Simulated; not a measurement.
Crystal: MgSe.

```
Se Mg
1.0
     0.00000    2.96893    2.96893
     2.96893    0.00000    2.96893
     2.96893    2.96893    0.00000
Se Mg
1 1
Direct
  0.75000 0.75000 0.75000
  0.00000 0.00000 0.00000
```

The cell comes from a database or a generator and needn't be the stable form of this composition.

Base run:

* Program: an electronic-structure code
* Functional: LDA
* Potentials or basis: built-in PAW
* Cutoff: 420 eV
* Density cutoff: 1680 eV
* k mesh: 8 × 8 × 8
* Occupations: fixed
* Spin: no spin polarisation

Its results: band gap on the k mesh 2.40 eV, direct; pressure -1.6 GPa.

Question: The run is repeated on the same cell with these changes: functional from LDA to PBEsol; level from lda to pbesol. What comes out?

Answer: Band gap on the k mesh 2.52 eV, direct; pressure 0.0 GPa.

Caveats: the PAW data sets come from PBE, with cores solved anew for the run's functional, which leaves a small shift of forces and pressure.

Not every run made on this cell is shown here.

Wall-clock times with 2 atoms in the input: LDA band structure, 1.1 s; PBEsol band structure, 1.2 s. They ran on 2 threads of AMD EPYC 7R13 (Zen 3). Each time covers all that its run computed. The hosts were shared, so the times are rough. The program was a development build.
